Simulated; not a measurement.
# CaIrN2: convergence with k mesh

Input of the first run (k mesh 3 × 3 × 3); the others differ in this setting and in those tied to it:

The input input.yaml:

```yaml
crystal:
  lattice:
    - [1.6488500006, 0.9519639917, 5.0094002244]
    - [-1.6488500006, 0.9519639917, 5.0094002244]
    - [0.0, -1.9039279834, 5.0094002244]
  atoms:
    - { symbol: Ir, position: [0.490237, 0.501988, 0.521474] }
    - { symbol: Ca, position: [-0.004337, 0.004849, -0.010925] }
    - { symbol: "N", position: [0.218741, 0.234664, 0.227887] }
    - { symbol: "N", position: [0.758344, 0.789092, 0.763667] }
hamiltonian:
  xc: lda
  pseudopotentials: { kind: paw, source: jth, xc_functional: pbe }
kpoints:
  mp_grid: { grid: [3, 3, 3] }
scf:
  occupations: { method: methfessel_paxton, width: 0.1 }
output:
  forces: true
  stress: true
  eigenvalues: true
```

Potentials or basis: JTH PAW.

Run with:

```console
$ dft run input.yaml --threads 2 --pin off --max-ram 5632MiB --backend cpu --events-out ev --progress --plain --runs-dir out
```

The cell isn't the ideal one: atoms moved at random, drawn with an rms of 0.05 Å.

The cell comes from a database or a generator and needn't be the stable form of this composition.

Hardware: 2 threads of Arm Neoverse V1 (shared host).

```
      k mesh  energy less the tightest run, at zero smearing (meV/atom)  pressure (GPa)  largest force (eV/Å)  SCF cycles  CPU time (s)  peak memory (GiB)
   3 × 3 × 3                                                      70.87          -10.79                 1.188          11           8.9               0.38
   4 × 4 × 4                                                      -9.98          -11.75                 1.604          10            20               0.45
   5 × 5 × 5                                                     -13.46          -11.77                 1.513          11            38               0.55
   7 × 7 × 7                                                       2.35          -11.47                 1.382          11           100               0.94
   8 × 8 × 8                                                      -3.26          -11.64                 1.454          11           190                1.3
11 × 11 × 11                                                      -0.36          -11.63                 1.444          11           490                2.7
13 × 13 × 13                                                       0.00          -11.60                 1.420          11           810                4.3
15 × 15 × 15                                      timed out after 480 s               -                     -           -             -                  -
```

Against the tightest run, the energy stays within 1 meV/atom from 11 × 11 × 11 on; the pressure stays within 0.1 GPa from 8 × 8 × 8 on. Not settled before the last step: the largest force (to 0.005 eV/Å). Meshes of other sizes hit other points, so gaps and Fermi surfaces needn't settle smoothly. The tightest run that finished is the yardstick and may itself not be fully converged.

The run has no spin-orbit coupling, so splittings on Ir are missing.
